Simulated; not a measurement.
# Eu on a Ga site in GaN

Computed with a plane-wave PAW code (scalar-relativistic, PAW set soft_2): PBE+U (Eu 6 eV), collinear spin, 420 eV cutoff, k-mesh 2×2×2 shifted by half a step. The host itself was relaxed with PBE.

The relaxed host crystal (Kohn–Sham gap 1.71 eV over the whole zone):

```xyz
4
Lattice="3.2184 0.0000 0.0000 -1.6092 2.7872 0.0000 0.0000 0.0000 5.2431" Properties=species:S:1:pos:R:3 pbc="T T T"
Ga    1.6092    0.9291    2.6170
Ga    0.0000    1.8581    5.2386
N     1.6092    0.9291    4.5923
N     0.0000    1.8581    1.9707
```

Supercell of 36 atoms, rows of the matrix [[2,1,1],[-1,1,1],[-1,-2,1]] times the cell vectors; Eu on a Ga site at (0.667, 0.333, 0.499) in fractions of the cell above. Atoms are relaxed at the host's cell; charged cells sit in a uniform background.

Distances from the Eu atom (Å), by shell of the perfect crystal:

```
shell  perfect crystal             charge 0            charge -1
  4 N             1.97  2.22 (2.21 to 2.24)  2.30 (2.30 to 2.33)
12 Ga             3.22  3.27 (3.25 to 3.28)  3.26 (3.23 to 3.30)
  1 N             3.27                 3.23                 3.30
```

```
charge  moment of the cell (μB)  moment on Eu (μB)  4f electrons on Eu  gap of the cell on the mesh (eV)           carriers
     0                     6.00               5.83                 6.2                              1.61  none in the bands
    -1                     7.00               6.54                 7.0                              1.65  none in the bands
```

On this mesh the host's own supercell has a gap of 3.09 eV.

The moment on Eu matches Eu3+ (4f6) at charge 0.

No formation energy is given, since the elements' reference energies were found without the U used here.

Caveats: open f or d shells may hold a state above the lowest; semilocal functionals make gaps too small, which shifts levels too; small supercell, so energies and levels can be off by tenths of an eV; the atoms kept the symmetry of the start, so a distorted state could lie lower.

Cost: 6 of the runs behind this took 1.7 to 75 s of wall time each (median 12 s), on 8 threads of Arm Neoverse V1. For example: PBE single point (36 atoms), 5.8 s; PBE cell relaxation (4 atoms), 6.3 s; PBE phonon run, 18 s; PBE+U relaxation (2 runs, 36 atoms), 70 to 75 s each. Launch command: `dft run input.yaml --threads 8 --pin off --max-ram 16384MiB --backend cpu --events-out ev --progress --plain --runs-dir out`. Each time covers all that its run computed. The machines were shared, and the program was a development build.
